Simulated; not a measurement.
Structure from Materials Project entry mp-2808 (possibly hypothetical), not relaxed further.

An input for ZrRh and the output that it gave: DFT, r2SCAN, all-electron LAPW, scalar-relativistic.

```yaml
crystal:
  lattice:
    - [3.28272273, 0.0, 0.0]
    - [0.0, 3.28272273, 0.0]
    - [0.0, 0.0, 3.28272273]
  atoms:
    - { symbol: Zr, position: [0.5, 0.5, 0.5] }
    - { symbol: Rh, position: [0.0, 0.0, 0.0] }
kpoints:
  mp_grid: { grid: [12, 12, 12] }
  band_path:
    path:
      - [0.0, 0.0, 0.0]
      - [0.0, 0.5, 0.0]
      - [0.5, 0.5, 0.0]
      - [0.0, 0.0, 0.0]
      - [0.5, 0.5, 0.5]
      - [0.0, 0.5, 0.0]
      - [0.5, 0.5, 0.5]
      - [0.5, 0.5, 0.0]
    npoints: 8
scf:
  occupations: { method: fermi_dirac, width: 0.05 }
hamiltonian:
  xc: r2scan
  pseudopotentials: { kind: all_electron, lapw: { basis_error: 0.001 } }
output:
  forces: true
  stress: true
  eigenvalues: true
  populations: true
  dos: { projected: true, de: 0.2, e_range: [-14, 8] }
```

What the program printed:

```
Zr: projections on atomic orbitals take those of the free atom 1s2 2s2 2p6 3s2 3p6 3d10 4s2 4p6 4d2 5s2, of charge +0.00 (hamiltonian.pseudopotentials.projection_atoms)
Rh: projections on atomic orbitals take those of the free atom 1s2 2s2 2p6 3s2 3p6 3d10 4s2 4p6 4d8 5s1, of charge +0.00 (hamiltonian.pseudopotentials.projection_atoms)
LAPW: plane waves up to 7.756 Å⁻¹, error target 1.0e-3 eV per atom; small_component_spin mean_spin; Zr in spheres of 1.379 Å, 28 of its electrons in bands, Dirac shells []; Rh in spheres of 1.463 Å, 27 of its electrons in bands, Dirac shells []
Engine: dft
Pseudopotentials: kind: all_electron
Pseudopotential: Zr, LAPW, valence charge 28, Koelling and Harmon's equation, gaussian nucleus
Pseudopotential: Rh, LAPW, valence charge 27, Koelling and Harmon's equation, gaussian nucleus
Functional definition: r2SCAN
  parameter k0 = 0.174
  parameter k1 = 0.065
  parameter a1 = 4.9479
  exchange = r2scan_x(k0 = k0, k1 = k1, a1 = a1)
  correlation = r2scan_c
Crystal: 2 atoms, lattice volume = 35.376 Å³
Basis set: ecut = 229.16244716263657 eV, 257 PW (Γ), exchange–correlation at level 3
Bands: 33, of which v1, the nominal top of the filled ones, is band 28 counted from 1 (27 counted from 0)
Symmetry: 48 space group operations
Space group: Pm-3m (ITA 221), of the structure as read, at distance tolerance 3.3e-5 Å
k-points: 84 of 1728
Non-local potential: Zr, projectors of the file, none
Non-local potential: Rh, projectors of the file, none
Initial density: superposition of atomic densities (chi_scale 0.1, normalization cell, long waves kept (reshape's long-wave potential 0.00 eV rms))
Initial wavefunctions: plane waves of lowest kinetic energy (no species holds an atomic orbital)
Functional: x = r2scan, c = r2scan; τ floored in thin density (d = 2e-4 eV/Å³)
iter 1 solved again at ethr=2.46e-4 eV; its pass at ethr=1.00e-1 eV (dr2=1.35e-1 eV) is discarded
SCF iter   1: F=—  HF=-228150.308196 eV  |F-HF|=—  |Δ(HF+E_count)|=         —  Δρ=2.47e-2  dr2=1.36e-1  dr2_τ=8.83e-1  ethr=2.46e-4  ⟨swp⟩=3.0  Hψ=17889  notcnv=0
preconditioner: auto → Kerker (q_TF=auto, 2.937 Å⁻¹)  [metal: Δε(μ)=0.019 eV  Ē_g=6.294 eV  σ=0.050 eV  W_gap=0.09  n_scr=18 (ndim 8)  ℏωp=22.5 eV  f_vac=0.000  D(μ)=1.97/eV (n_scr^D=18)]
SCF iter   2: F=—  HF=-228150.728374 eV  |F-HF|=—  |Δ(HF+E_count)|=   4.20e-1  Δρ=5.24e-2  dr2=2.04e0  dr2_τ=5.37e0  ethr=2.46e-4  ⟨swp⟩=3.0  Hψ=9215  notcnv=0  recentre
SCF iter   3: F=—  HF=-228149.963197 eV  |F-HF|=—  |Δ(HF+E_count)|=   7.65e-1  Δρ=1.78e-2  dr2=1.70e-1  dr2_τ=2.91e-3  ethr=2.46e-4  ⟨swp⟩=2.5  Hψ=8353  notcnv=0
SCF iter   4: F=—  HF=-228149.932809 eV  |F-HF|=—  |Δ(HF+E_count)|=   3.04e-2  Δρ=7.71e-3  dr2=4.12e-2  dr2_τ=1.56e-3  ethr=2.46e-4  ⟨swp⟩=2.0  Hψ=8064  notcnv=0
iter 5 solved again at ethr=5.69e-6 eV; its pass at ethr=7.48e-5 eV (dr2=3.13e-3 eV) is discarded
SCF iter   5: F=—  HF=-228149.945162 eV  |F-HF|=—  |Δ(HF+E_count)|=         —  Δρ=2.15e-3  dr2=3.12e-3  dr2_τ=3.61e-2  ethr=5.69e-6  ⟨swp⟩=2.0  Hψ=13981  notcnv=0
the basis was enlarged: its passes take 2.3 MiB over the memory plan, 1 of 1 planned eigensolver slots
SCF iter   6: F=—  HF=-228149.943983 eV  |F-HF|=—  |Δ(HF+E_count)|=   1.18e-3  Δρ=1.56e-3  dr2=1.67e-3  dr2_τ=9.12e-4  ethr=5.68e-6  ⟨swp⟩=2.0  Hψ=8319  notcnv=0
SCF iter   7: F=—  HF=-228149.943818 eV  |F-HF|=—  |Δ(HF+E_count)|=   1.65e-4  Δρ=4.19e-4  dr2=3.89e-5  dr2_τ=5.95e-4  ethr=3.04e-6  ⟨swp⟩=2.0  Hψ=8314  notcnv=0
SCF iter   8: F=—  HF=-228149.943802 eV  |F-HF|=—  |Δ(HF+E_count)|=   1.53e-5  Δρ=1.71e-4  dr2=9.57e-6  dr2_τ=2.28e-5  ethr=7.07e-8  ⟨swp⟩=2.1  Hψ=8327  notcnv=0
SCF iter   9: F=—  HF=-228149.943800 eV  |F-HF|=—  |Δ(HF+E_count)|=   1.92e-6  Δρ=9.77e-5  dr2=6.68e-6  dr2_τ=2.60e-5  ethr=1.74e-8  ⟨swp⟩=3.0  Hψ=8593  notcnv=0
SCF iter  10: F=—  HF=-228149.943799 eV  |F-HF|=—  |Δ(HF+E_count)|=   1.24e-6  Δρ=2.20e-5  dr2=2.61e-7  dr2_τ=1.44e-7  ethr=1.22e-8  ⟨swp⟩=2.0  Hψ=8319  notcnv=0
SCF iter  11: F=-228149.943799 eV  HF=-228149.943799 eV  |F-HF|=4.03e-8  |Δ(HF+E_count)|=   7.68e-9  Δρ=4.72e-6  dr2=1.23e-8  dr2_τ=7.09e-9  ethr=4.75e-10  ⟨swp⟩=2.5  Hψ=8372  notcnv=0
SCF 1 converged in 11 iterations: F = -228149.943799 eV  dr2 = 1.23e-8
NSCF: frozen V_eff on 57 k-points
SCF converged after 11 iterations
Free energy (F): -228149.943799 eV
Harris-Foulkes:  -228149.943799 eV  (|F-HF|=4.03e-8)
Internal energy: -228149.927301 eV  (E = F + TS)
E sigma→0 (E₀):  -228149.935550 eV
Entropy (-TS):   -0.016498 eV (-8.249 meV/atom)
Fermi energy:    20.357309 eV
--- Per-component energies (eV) ---
  E_band       = -6271.096403
  E_kinetic    = 236791.316800
  E_xc         = -6927.936125
  E_electrostatic = -458013.307976  (all electrons and nuclei)
  E_smearing   = -0.016498  (= −TS)
  E_closure    = 0.000000  (closes the sum)
  Σ components = -228149.943799   (vs F -228149.943799, Δ=0.00e0)
  Basis errors (estimates in eV, not in F): energy 4.1e-4 per atom: plane waves 3.7e-4 (1.6e-4 summed), levels above the bands 1.4e-68, relativity 2.2e-7, radial functions 4.5e-5, core shells 1.2e-6; eigenvalues (radial functions only) 1.6e-6; not estimated: angular momenta, meshes, grids; target (lapw.basis_error) 1.0e-3; muffin-tin radii Zr 1.379 Å, Rh 1.463 Å
--- Forces (eV/Å), atoms counted from 1 ---
  atom   1  Zr    -0.00000000     0.00000000    -0.00000000
  atom   2  Rh    -0.00000000    -0.00000000     0.00000000
  max |Σ_I F_I| component: 1.93e-29 eV/Å
--- Stress (GPa, compression-positive) ---
       -0.471806      -0.000000       0.000000
       -0.000000      -0.471806       0.000000
        0.000000       0.000000      -0.471806
  P = ⅓ Tr σ = -0.4718 GPa (-4.718 kbar)
--- Band table (eV; the first three rows and the last of 84) ---
  k-point 0: bands = ["-297.7022", "-297.7022", "-297.7022", "-279.4668", "-279.4668", "-279.4619", "-279.4619", "-279.4619", "-151.5614", "-151.5614", "-151.5597", "-151.5597", "-151.5597", "-60.6251", "-30.7539", "-27.7092", "-27.7092", "-27.7092", "-7.8750", "-7.8750", "-7.8750", "12.9910", "15.0949", "15.0949", "17.8224", "17.8224", "17.8224", "21.5177", "21.5177", "24.6797", "24.6797", "24.6797", "28.5686"]
  k-point 1: bands = ["-297.7022", "-297.7022", "-297.7022", "-279.4668", "-279.4668", "-279.4619", "-279.4619", "-279.4619", "-151.5614", "-151.5614", "-151.5597", "-151.5597", "-151.5597", "-60.6249", "-30.7525", "-27.7112", "-27.7089", "-27.7089", "-7.9078", "-7.8735", "-7.8735", "13.1357", "15.1589", "15.1982", "17.8074", "17.8074", "17.8530", "21.3836", "21.5669", "24.2441", "24.2441", "24.6099", "28.1360"]
  k-point 2: bands = ["-297.7022", "-297.7022", "-297.7022", "-279.4668", "-279.4668", "-279.4619", "-279.4619", "-279.4619", "-151.5614", "-151.5614", "-151.5597", "-151.5597", "-151.5597", "-60.6244", "-30.7487", "-27.7167", "-27.7078", "-27.7078", "-7.9965", "-7.8694", "-7.8694", "13.5537", "15.3462", "15.4843", "17.7704", "17.7704", "17.9392", "21.0087", "21.6761", "23.3769", "23.3769", "24.4182", "27.1500"]
  k-point 83: bands = ["-297.7022", "-297.7022", "-297.7022", "-279.4668", "-279.4668", "-279.4619", "-279.4619", "-279.4619", "-151.5614", "-151.5614", "-151.5597", "-151.5597", "-151.5597", "-60.6165", "-30.6418", "-27.7513", "-27.7513", "-27.7513", "-8.2363", "-8.2363", "-8.2363", "16.8025", "16.8025", "16.8025", "18.0187", "18.0187", "18.0187", "19.3193", "19.3193", "25.3119", "25.3119", "26.2123", "29.6289"]
--- Löwdin populations: 2 sites ---
  site symbol       q [e]
     0     Zr     39.6906
     1     Rh     45.1422
  spilling = 0.001968 (of n_electrons = 85.000000)
```

Spin polarisation is left out, and whether a magnetic state lies lower isn't shown here.

Time and hardware: the run behind this (2 atoms in its input) took 20 s on one thread (processor not recorded). The program was a development build.
